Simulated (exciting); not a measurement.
The system is SiOs.

```xyz
2
Lattice="2.9378 0.0000 0.0000 0.0000 2.9378 0.0000 0.0000 0.0000 2.9378" Properties=species:S:1:pos:R:3 pbc="T T T"
Os    0.0000    0.0000    0.0000
Si    1.4689    1.4689    1.4689
```

The cell comes from a database or a generator and needn't be the stable form of this composition.

* Program: exciting sodium
* Task: single point
* Functional: PBE
* Potentials or basis: all-electron LAPW+lo, shipped species files, valence relativity iora*
* rgkmax: 7.8
* k mesh: 9 × 9 × 9
* Occupations: fermi-dirac, width 0.05 eV
* Spin: no spin polarisation
* gmaxvr (cutoff of density and potential): 14 1/bohr
* lmaxapw (and lmaxmat): 10
* lmaxvr: 8
* nempty: 14
* Valence relativity: iora*
* epsengy: 1e-05 Ha
* epspot: 1e-05 Ha
* maxscl: 60
* Muffin-tin radii: Os 2.3, Si 2.0 bohr

On this cell: largest force zero by symmetry; band gap on the k mesh none (metal or under the smearing width).

The same run follows on a disturbed copy (atoms moved at random, drawn with an rms of 0.05 Å):

```
Os Si
1.0
     2.93779    0.00000    0.00000
     0.00000    2.93779    0.00000
     0.00000    0.00000    2.93779
Os Si
1 1
Direct
  0.00350 0.98813 0.02408
  0.50439 0.48734 0.49858
```

Q: What does the disturbed cell give?

A: The energy (extrapolated to zero smearing) moves by +7.9 meV/atom; largest force 0.439 eV/Å; band gap on the k mesh none (metal or under the smearing width).

Forces in eV/Å, atoms in the order of the input:
```
Os   0.015 -0.015 -0.439
Si  -0.015  0.015  0.439
```

Caveats: the free energy is that total less TS from the occupations.

Of two timed runs behind this (PBE single point; inputs of 2 atoms), the shorter took 60 s of wall time and the longer 11 min, on one thread of Arm Neoverse V1. Launch command: `OMP_NUM_THREADS=1 exciting_smp`. The hosts were shared with other jobs, which can slow a run.
